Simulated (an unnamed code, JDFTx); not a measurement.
This is a calculation of Te2Au for JDFTx 1.7.0 (patched build). Atoms were shifted at random by some hundredths of an Å from the given cell, which wasn't relaxed again for these runs. 

The input Te2Au.in:

```
lattice \
    6.7980062744     6.7980062744    -0.0063546767 \
   -4.1711924749     4.1711924749     0.0000000000 \
    0.0000000000     0.0000000000     9.5814762625
coords-type Lattice
ion Au     0.0075220000     0.0084200000     0.0058790000 1
ion Te     0.3079330000     0.3122110000     0.7121490000 1
ion Te     0.6863020000     0.6955700000     0.2857510000 1

ion-species pseudo/Au.upf
ion-species pseudo/Te.upf
elec-cutoff 40 320
elec-ex-corr gga-PBEsol
kpoint-folding 7 7 5
elec-smearing Fermi 0.0018374661
elec-n-bands 34
electronic-SCF nIterations 100 energyDiffThreshold 1e-09
electronic-minimize nIterations 30 energyDiffThreshold 1e-7
converge-empty-states yes
forces-output-coords Cartesian

dump-name run.$VAR
dump End Ecomponents EigStats BandEigs Kpoints Forces Stress
```

Potentials or basis: PseudoDojo-SR-PBEsol-0.4.1-standard with smoothed tails.

Run with:

```sh
$ jdftx -c 1 -i Te2Au.in -o Te2Au.out
```

Problem. What does the same run look like in the unnamed code? Potentials or basis there: all-electron LAPW, scalar-relativistic.

Solution. As run (cutoffs and basis follow the program's own potentials, and thresholds, step limits or extra output files can differ):

Contents of input.yaml:

```yaml
crystal:
  lattice:
    - [3.59735, -2.2073, 0.0]
    - [3.59735, 2.2073, 0.0]
    - [-0.0033627501, 0.0, 5.0702988849]
  atoms:
    - { symbol: Au, position: [0.007522, 0.00842, 0.005879] }
    - { symbol: Te, position: [0.307933, 0.312211, 0.712149] }
    - { symbol: Te, position: [0.686302, 0.69557, 0.285751] }
kpoints:
  mp_grid: { grid: [7, 7, 5] }
scf:
  occupations: { method: fermi_dirac, width: 0.05 }
hamiltonian:
  xc: pbesol
  pseudopotentials: { kind: all_electron, lapw: { basis_error: 0.001 } }
output:
  forces: true
  stress: true
  eigenvalues: true
  populations: true
```

Potentials or basis: all-electron LAPW, scalar-relativistic.

Command:

```console
$ dft run input.yaml --threads 2 --pin off --max-ram 8192MiB --backend cpu --events-out ev --progress --plain --runs-dir out
```

Both were run:

|  | JDFTx | unnamed code |
| --- | --- | --- |
| Pressure | -1.9 GPa | -2.1 GPa |
| Largest force | 0.394 eV/Å | 0.358 eV/Å |

Where the unnamed code's input types no cutoff or centring, it takes its own default and a Γ-centred mesh.

Pressure is positive in compression.

One of the runs behind this, the PBEsol single point (3 atoms in its input), took 1.8 min of wall time on 2 threads of Intel Xeon Platinum 8259CL (Skylake/Cascade Lake), with a peak memory of 1 GiB. The host was shared, so the time is rough. The unnamed code was a development build.
